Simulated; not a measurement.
## Relaxing MgSnO3

Method: DFT PBE, scalar-relativistic, plane waves, PAW. Cutoff 420 eV, Γ-centred k mesh, Gaussian smearing, no spin polarisation in the final step.

This is the end of a relaxation of cell and atoms.

```yaml
crystal:
  lattice:
    - [2.66456, 1.53838, 4.76051]
    - [-2.66456, 1.53838, 4.76051]
    - [0.00000, -3.07677, 4.76051]
  atoms:
    - { symbol: Mg, position: [0.64307, 0.64307, 0.64307] }
    - { symbol: Mg, position: [0.35693, 0.35693, 0.35693] }
    - { symbol: Sn, position: [0.85246, 0.85246, 0.85246] }
    - { symbol: Sn, position: [0.14754, 0.14754, 0.14754] }
    - { symbol: O, position: [0.24344, 0.55190, 0.95146] }
    - { symbol: O, position: [0.95146, 0.24344, 0.55190] }
    - { symbol: O, position: [0.44810, 0.04854, 0.75656] }
    - { symbol: O, position: [0.55190, 0.95146, 0.24344] }
    - { symbol: O, position: [0.04854, 0.75656, 0.44810] }
    - { symbol: O, position: [0.75656, 0.44810, 0.04854] }
```

Energies over the elements count from the elements' standard structures at the same level (O₂ as a molecule), with no empirical corrections.

(1) What space group does it have?

(2) What is its formation energy per atom?

(3) Is it a metal?

Answers

(1) R-3 (No. 148). Conventional cell: a = 5.329 Å, c = 14.282 Å. Mg has 3 O at 2.08 Å and 3 O at 2.22 Å; Sn has 6 O at 2.06–2.16 Å; O has 2 Sn at 2.06–2.16 Å, 1 Mg at 2.08 Å and 1 Mg at 2.22 Å.

(2) -2.055 eV/atom.

(3) No, the gap on the 6×6×6 mesh is 2.59 eV.

The final run used a 6×6×6 mesh on its 10-atom cell and 0.02 eV smearing.

Cost: 3 runs of about 3.1 core-minutes in all, on Arm Neoverse V2 (shared hosts).